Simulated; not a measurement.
ZrOs and TiOs in the caesium chloride type

Level of theory: DFT PBE, scalar-relativistic, plane waves, PAW. All cells share a 420 eV cutoff and Γ-centred k meshes spaced about 0.3 Å⁻¹ or finer (0.25 for metals, 2π included). No spin polarisation.

The zero of energy is the elements' standard structures at the same level; no fitted shifts are applied.

ZrOs in the caesium chloride type (Pm-3m (No. 221); COD) has a = 3.282 Å, 17.68 Å³/atom, shortest distance 2.84 Å (Zr–Os), formation energy -0.55 eV/atom, no gap on its mesh:

```
Zr Os
1.0
     3.28222    0.00000    0.00000
     0.00000    3.28222    0.00000
     0.00000    0.00000    3.28222
Zr Os
1 1
Direct
  0.50000 0.50000 0.50000
  0.00000 0.00000 0.00000
```

Question: Ti takes the place of Zr, and the cell is relaxed in the same type. What changes?

Answer: TiOs (COD) has a = 3.095 Å, 14.82 Å³/atom, shortest distance 2.68 Å (Ti–Os), formation energy -0.70 eV/atom, no gap on its mesh. The volume per atom changes by -16.2 % and the formation energy by -0.16 eV/atom (from unrounded values). The covalent radius goes from 1.75 Å (Zr) to 1.60 Å (Ti), a change of -0.15 Å, and the shortest distance changes by -0.16 Å; the electronegativity goes from 1.33 to 1.54.

Space group Pm-3m (No. 221). a = 3.095 Å, b = 3.095 Å, c = 3.095 Å, α = 90.00°, β = 90.00°, γ = 90.00°
| atom | site | symmetry | x | y | z |
| --- | --- | --- | --- | --- | --- |
| Ti | 1b | m-3m | 0.5000 | 0.5000 | 0.5000 |
| Os | 1a | m-3m | 0.0000 | 0.0000 | 0.0000 |

Spin–orbit coupling, which can matter for Os, is left out. Whether either cell is stable depends on other phases, which aren't compared here.
